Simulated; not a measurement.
# GeI₂: what symmetry allows forces and stress to be

```yaml
crystal:
  lattice:
    - [4.16283, 0.00000, 0.00000]
    - [-2.08142, 3.60512, 0.00000]
    - [0.00000, 0.00000, 7.04768]
  atoms:
    - { symbol: Ge, position: [0.00000, 0.00000, 0.00000] }
    - { symbol: I, position: [0.33333, 0.66667, 0.26082] }
    - { symbol: I, position: [0.66667, 0.33333, 0.73918] }
```

The calculation used DFT PBEsol, scalar-relativistic, plane waves, PAW.

Plane waves to 420 eV, a k mesh through Γ of 9×9×4 on the computed 3-atom cell and Gaussian smearing (0.02 eV); no spin polarisation.

This distorted cell has space group P-3m1, with 12 operations.

**Question.** Without a calculation: in which directions can each atom feel a force?

**Answer.** A force must be left unchanged by every operation that keeps its atom in place, so it lies in the space that those operations leave fixed. Atoms that the group maps onto each other feel forces of one size.
```csv
atom,site symmetry,operations at the site,equivalent to atom,allowed force (Cartesian)
Ge1,-3m.,12,1,none
I2,3m.,6,2,"along (0.00, 0.00, 1.00)"
I3,3m.,6,2,"along (0.00, 0.00, 1.00)"
```

That leaves 1 independent force component of 9. A relaxation in this cell that keeps the symmetry moves the atoms in these directions alone.

**Question.** And the stress tensor?

**Answer.** It must be invariant under the point group, which leaves 2 independent components: yz, xz, xy vanish; xx = yy.

**Question.** Do the computed values obey this?

**Answer.** Yes. Forces (eV/Å):
```
Ge1  0.000  0.000  0.000
I2   0.000  0.000 -0.393
I3   0.000  0.000  0.393
```

Stress (GPa, compression positive, xx yy zz yz xz xy): -0.68 -0.68 -2.07 0.00 0.00 0.00. The program imposes the same operations on density, forces and stress, so this confirms the analysis and is no independent test of the calculation.

  The cell holds layers, and where no dispersion correction was added their binding is poorly described.

The PBEsol single point behind this (3 atoms in its input) took 22 s of wall time on one thread (processor not recorded). Launch command: `dft run input.yaml --threads 1 --pin off --max-ram 1331MiB --backend cpu --events-out ev --progress --plain --runs-dir out`. The program was a development build.
